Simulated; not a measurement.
The calculation used DFT PBE, scalar-relativistic, plane waves, PAW.

Plane waves to 420 eV, a k mesh through Γ of 6×6×8 on the computed 18-atom cell and Gaussian smearing (0.10 eV); collinear spin from starting moments 0 0 0 0 2.6 2.6 2.6 2.6 2.6 2.6 0.33 0.33 0.36 0.36 0.36 0.36 0.33 0.33 μB.

```
Na Co O
1.0
     6.90219   -3.13781    0.00000
     6.90219    3.13781    0.00000
    -1.69095    0.00000    5.40665
Na Co O
4 6 8
Direct
  0.99993 0.76163 0.02438
  0.76163 0.99993 0.52438
  0.23837 0.00007 0.47562
  0.00007 0.23837 0.97562
  0.19543 0.43843 0.42629
  0.43843 0.19543 0.92629
  0.56157 0.80457 0.07371
  0.80457 0.56157 0.57371
  0.51786 0.48214 0.25000
  0.48214 0.51786 0.75000
  0.24497 0.67215 0.45579
  0.67215 0.24497 0.95579
  0.40183 0.13791 0.23085
  0.86209 0.59817 0.26915
  0.15421 0.41813 0.73085
  0.59817 0.86209 0.76915
  0.32785 0.75503 0.04421
  0.75503 0.32785 0.54421
```

(1) Is this geometry at equilibrium? Which atom feels the largest force?

(2) Give all forces and the stress.

Moments started parallel, and an antiferromagnetic order may lie lower.

Results:

(1) It isn't. Atom 15 (O) feels (-0.93, 0.22, 0.20) eV/Å, 0.978 eV/Å in size.

(2)
| atom | Fx | Fy | Fz |
| --- | --- | --- | --- |
| Na1 | 0.113 | -0.034 | 0.070 |
| Na2 | 0.053 | 0.076 | 0.026 |
| Na3 | -0.079 | -0.148 | -0.068 |
| Na4 | -0.134 | 0.103 | 0.026 |
| Co5 | 0.561 | -0.193 | -0.218 |
| Co6 | 0.281 | -0.060 | 0.426 |
| Co7 | -0.314 | -0.185 | -0.266 |
| Co8 | -0.165 | 0.063 | -0.273 |
| Co9 | -0.012 | 0.063 | 0.004 |
| Co10 | 0.039 | -0.016 | 0.070 |
| O11 | -0.201 | -0.033 | -0.010 |
| O12 | -0.275 | 0.063 | 0.097 |
| O13 | -0.087 | 0.177 | -0.282 |
| O14 | 0.051 | 0.154 | 0.107 |
| O15 | -0.932 | 0.220 | 0.197 |
| O16 | 0.104 | -0.142 | 0.189 |
| O17 | 0.423 | -0.076 | -0.083 |
| O18 | 0.574 | -0.031 | -0.010 |
Stress (GPa, compression positive):
```
-5.01  0.21  0.10
 0.21 -4.63 -0.03
 0.10 -0.03 -4.57
```

Cost: 1 run of about 20 core-minutes, on AMD EPYC 9R45 (Zen 5) (shared hosts).